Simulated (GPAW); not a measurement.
Crystal: MgS.

```
CELL_PARAMETERS angstrom
4.03462 0.00000 0.00000
-2.01731 3.49409 0.00000
0.00000 0.00000 6.43229
ATOMIC_POSITIONS crystal
S 0.66667 0.33333 0.87924
S 0.33333 0.66667 0.37924
Mg 0.33333 0.66667 0.99575
Mg 0.66667 0.33333 0.49575
```

The cell comes from a database or a generator and needn't be the stable form of this composition.

```yaml
Program: GPAW 26.7.0
Task: relaxation of cell and atoms
Functional: PBEsol
Dispersion: D3
Potentials_or_basis: PAW data sets generated in the run's folder for this functional
Cutoff: 800 eV
Basis: pw
k_mesh: 5 × 5 × 3
Occupations: fermi-dirac, width 0.05 eV
Spin: no spin polarisation
```

At the start: pressure -1.6 GPa; volume 22.67 Å³/atom.

Task: Where does the relaxation end?

Result: Over 5 steps the energy falls by 2.9 meV/atom and the volume is 22.11 Å³/atom (-2.5 %); space group P6_3mc (No. 186, to 0.05 Å).

The path:
| step | energy change (eV) | largest force (eV/Å) | pressure (GPa) | volume (Å³) |
| --- | --- | --- | --- | --- |
| 1 | 0.0000 | 0.0539 | -1.55 | 90.68 |
| 2 | -0.0021 | 0.0456 | -1.42 | 90.47 |
| 3 | -0.0114 | 0.0364 | -0.03 | 88.41 |
| 4 | -0.0115 | 0.0264 | -0.07 | 88.46 |
| 5 | -0.0117 | 0.0010 | -0.06 | 88.45 |

Final structure:
```xyz
4
Lattice="4.0007 0.0000 0.0000 -2.0003 3.4647 0.0000 0.0000 0.0000 6.3811" Properties=species:S:1:pos:R:3 pbc="T T T"
S     2.0003    1.1549    5.6052
S     0.0000    2.3098    2.4146
Mg    0.0000    2.3098    6.3594
Mg    2.0003    1.1549    3.1688
```

Caveat: the real-space grid changes only in steps as the cell moves.

Run time: the PBEsol+D3 cell relaxation behind this (4 atoms in its input) needed 1.7 min (wall time) on one thread of Arm Neoverse V2. The host was shared, so the time is rough.
